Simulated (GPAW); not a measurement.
Runs of GPAW 26.7.0 on Fe. It takes space group Im-3m (No. 229, cubic). Conventional cell: a = 2.886 Å, b = 2.886 Å, c = 2.886 Å, α = 90.00°, β = 90.00°, γ = 90.00°. Around Fe (site symmetry m-3m) lie 8 Fe at 2.50 Å. 

```csv
task,level,potentials or basis,U,cell,k mesh,smearing,band path,band points,optimizer,fmax,max steps,gap on the mesh (eV),pressure (GPa),moment (μB),relaxed volume (Å³/atom)
band structure,vdW-DF,"GPAW PAW data sets (gpaw-data 1.2.1), pw",-,as given,10 × 10 × 10,fermi-dirac 0.05 eV,"GHNGPH,PN",60,-,-,-,-,-,2.17,-
single point,PBE,"GPAW PAW data sets (gpaw-data 1.2.1), pw",-,as given,13 × 13 × 13,gaussian 0.024 eV,-,-,-,-,-,none,-7.9,(a),-
relaxation of cell and atoms,PBE+D3(BJ),"GPAW PAW data sets (gpaw-data 1.2.1), pw",-,relaxed,13 × 13 × 13,fermi-dirac 0.05 eV,-,-,BFGS,0.01 eV/Å,40,none,-0.1,2.09,11.15
band structure,PBEsol+U,"PAW data sets generated in the run's folder for this functional, pw",Fe d U = 1 eV,as given,13 × 13 × 13,fermi-dirac 0.05 eV,"GHNGPH,PN",60,-,-,-,-,(b),2.65,-
relaxation of cell and atoms,PBEsol,"PAW data sets generated in the run's folder for this functional, pw",-,relaxed,13 × 13 × 13,fermi-dirac 0.05 eV,-,-,BFGS,0.01 eV/Å,40,none,0.0,2.07,10.94
```

Alike in all rows: spin collinear, ferromagnetic start; cutoff (eV) 600.

Q: Fill in the values left out.

A: (a) 2.25; (b) -5.7.

Caveats: each step starts from the last one's moments, so a moment once lost doesn't come back (some runs); the real-space grid changes only in steps as the cell moves (some runs); the PAW data sets were made with another functional, which shifts forces and pressure a little (some runs); pairwise dispersion overbinds metals, which lowers pressure and volume (some runs); the U is typed as a test and isn't derived for this compound (some runs).

A k mesh can miss the band edges.

A gap of «none» marks a metal or a gap under the smearing width.

Not every run made on this cell is shown here.

Wall-clock times: vdW-DF band structure, 17 s; PBE single point, 23 s; PBEsol cell relaxation, 64 s; PBEsol+U band structure, 72 s; PBE+D3(BJ) cell relaxation, 75 s. They ran on one thread of various Arm Neoverse and Intel Xeon processors. Each time covers all that its run computed. The hosts were shared with other jobs, which can slow a run.
